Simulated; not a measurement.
The system is MoN2.

```xyz
6
Lattice="5.3647 -1.8690 0.0000 5.3647 1.8690 0.0000 -1.5858 0.0000 3.8732" Properties=species:S:1:pos:R:3 pbc="T T T"
Mo    6.1302    0.0000    1.1923
Mo    3.0134    0.0000    2.6809
N     4.9368    0.0000    3.2725
N     4.2068    0.0000    0.6007
N     8.0594    0.0000    2.1556
N     1.0842    0.0000    1.7177
```

The cell comes from a database or a generator and needn't be the stable form of this composition.

* Program: an electronic-structure code
* Task: relaxation of cell and atoms
* Functional: r2SCAN
* Potentials or basis: built-in PAW
* Cutoff: 500 eV (not typed: the program's choice for these potentials)
* k mesh: 8 × 8 × 7
* Occupations: fermi-dirac, width 0.05 eV
* Spin: no spin polarisation

At the start: volume 12.95 Å³/atom.

Q: Where does the relaxation end?

A: It ends after 11 steps and the volume is 12.51 Å³/atom (-3.4 %); space group C2/m (No. 12, to 0.05 Å).

Step by step:
```csv
step,energy change (eV),largest force (eV/Å),volume (Å³)
1,0.0000,0.7898,77.67
2,-0.0826,0.1823,74.89
3,-0.0912,0.1089,74.96
4,-0.1025,0.2661,75.36
5,-0.1085,0.1156,75.36
6,-0.1129,0.1051,75.36
7,-0.1146,0.0670,75.00
8,-0.1165,0.0348,75.00
9,-0.1166,0.0219,75.13
10,-0.1167,0.0070,75.05
11,-0.1155,0.0068,75.05
```

Final structure:
```cif
data_structure
_symmetry_space_group_name_H-M 'P 1'
_symmetry_Int_Tables_number 1
_cell_length_a 5.5607
_cell_length_b 5.5607
_cell_length_c 4.0770
_cell_angle_alpha 108.855
_cell_angle_beta 108.855
_cell_angle_gamma 39.332
_cell_volume 75.05
loop_
_atom_site_label
_atom_site_type_symbol
_atom_site_fract_x
_atom_site_fract_y
_atom_site_fract_z
_atom_site_occupancy
Mo1 Mo 0.61950 0.61950 0.30205 1
Mo2 Mo 0.38050 0.38050 0.69795 1
N1 N 0.58269 0.58269 0.83223 1
N2 N 0.41731 0.41731 0.16777 1
N3 N 0.82829 0.82829 0.59905 1
N4 N 0.17171 0.17171 0.40095 1
```

Caveat: the plane-wave basis is chosen anew once the cell has moved, so the energies of steps on either side of that aren't comparable; the PAW data sets come from PBE, with cores solved anew for the run's functional, which leaves a small shift of forces and pressure.

Time and hardware: the r2SCAN cell relaxation behind this (6 atoms in its input) took 85 s of wall time on 2 threads of AMD EPYC 9R45 (Zen 5), with a peak memory of 0.91 GiB. The command was `dft run input.yaml --threads 2 --pin off --max-ram 5632MiB --backend cpu --events-out ev --progress --plain --runs-dir out`. The host was shared with other jobs. The program was a development build.
